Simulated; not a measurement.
# Relaxing MgGa8P8

These are results of an electronic-structure code, DFT PBE, scalar-relativistic, plane waves, PAW, not measurements. (420 eV cutoff, 2×2×2 k-mesh, Gaussian smearing of 0.02 eV, no spin polarisation)

What was changed: Mg interstitial, charge +2, atoms relaxed.

In a supercell of 17 atoms the defect feels its periodic images.

Spin polarisation was left out.

Command:

```bash
dft run input.yaml --threads 4 --pin off --max-ram 8192MiB --backend cpu --events-out ev --progress --plain --runs-dir out
```

Input:

```yaml
crystal:
  lattice:
    - [0.0, 5.5051169748, -5.5051169748]
    - [5.5051169748, 5.5051169748, 0.0]
    - [5.5051169748, 0.0, -5.5051169748]
  atoms:
    - { symbol: Ga, position: [0.5, 0.5, 0.0] }
    - { symbol: Ga, position: [0.5, 0.0, 0.0] }
    - { symbol: Ga, position: [1.0, 0.5, 0.0] }
    - { symbol: Ga, position: [1.0, 0.0, 0.0] }
    - { symbol: Ga, position: [0.5, 0.5, 0.5] }
    - { symbol: Ga, position: [0.5, 0.0, 0.5] }
    - { symbol: Ga, position: [1.0, 0.5, 0.5] }
    - { symbol: Ga, position: [1.0, 0.0, 0.5] }
    - { symbol: P, position: [0.375, 0.375, 0.375] }
    - { symbol: P, position: [0.375, 0.875, 0.375] }
    - { symbol: P, position: [0.875, 0.375, 0.375] }
    - { symbol: P, position: [0.875, 0.875, 0.375] }
    - { symbol: P, position: [0.375, 0.375, 0.875] }
    - { symbol: P, position: [0.375, 0.875, 0.875] }
    - { symbol: P, position: [0.875, 0.375, 0.875] }
    - { symbol: P, position: [0.875, 0.875, 0.875] }
    - { symbol: Mg, position: [0.6249744771, 0.11780935, 0.6190529225] }
total_charge: 2
basis:
  ecutwfc: 420
  xc_grid: 2
kpoints:
  mp_grid: { grid: [2, 2, 2], shift: [0.0, 0.0, 0.0] }
hamiltonian:
  xc: pbe
scf:
  occupations: { method: gaussian, width: 0.02 }
output:
  forces: true
  stress: false
  eigenvalues: true
  write_density: true
  write_potential: true
  elf: true
  volumetric_format: npy
relax:
  adjacent_minimum: "off"
  f_tol: 0.02
  max_steps: 60
```

F is the free energy.

Steps:

| step | F − F(1) (eV) | largest force component (eV/Å) |
| --- | --- | --- |
| 1 | 0.0000 | 2.091 |
| 2 | -0.8071 | 0.379 |
| 3 | -0.8318 | 0.105 |
| 4 | -0.8347 | 0.003 |
| 5 | -0.8347 | 0.003 |

Relaxed structure:

```cif
data_structure
_symmetry_space_group_name_H-M 'P 1'
_symmetry_Int_Tables_number 1
_cell_length_a 7.7854
_cell_length_b 7.7854
_cell_length_c 7.7854
_cell_angle_alpha 60.000
_cell_angle_beta 60.000
_cell_angle_gamma 60.000
_cell_volume 333.68
loop_
_atom_site_label
_atom_site_type_symbol
_atom_site_fract_x
_atom_site_fract_y
_atom_site_fract_z
_atom_site_occupancy
Ga1 Ga 0.50714 0.49723 0.99730 1
Ga2 Ga 0.49352 0.99315 0.01911 1
Ga3 Ga 0.99764 0.49726 0.99733 1
Ga4 Ga 0.99760 0.00681 0.99728 1
Ga5 Ga 0.49353 0.51901 0.49323 1
Ga6 Ga 0.49338 0.99300 0.49306 1
Ga7 Ga 0.99760 0.49722 0.50687 1
Ga8 Ga 0.01958 0.99310 0.49316 1
P1 P 0.37427 0.37523 0.37397 1
P2 P 0.37501 0.87443 0.37453 1
P3 P 0.87574 0.37528 0.37400 1
P4 P 0.87566 0.87389 0.37395 1
P5 P 0.37431 0.37530 0.87538 1
P6 P 0.37427 0.87391 0.87530 1
P7 P 0.87499 0.37466 0.87472 1
P8 P 0.87573 0.87393 0.87535 1
Mg1 Mg 0.62501 0.12440 0.62450 1
```

The run converged. The run took 28 s on 4 threads of Arm Neoverse V1, with other jobs on the host, peak memory 1.1 GiB.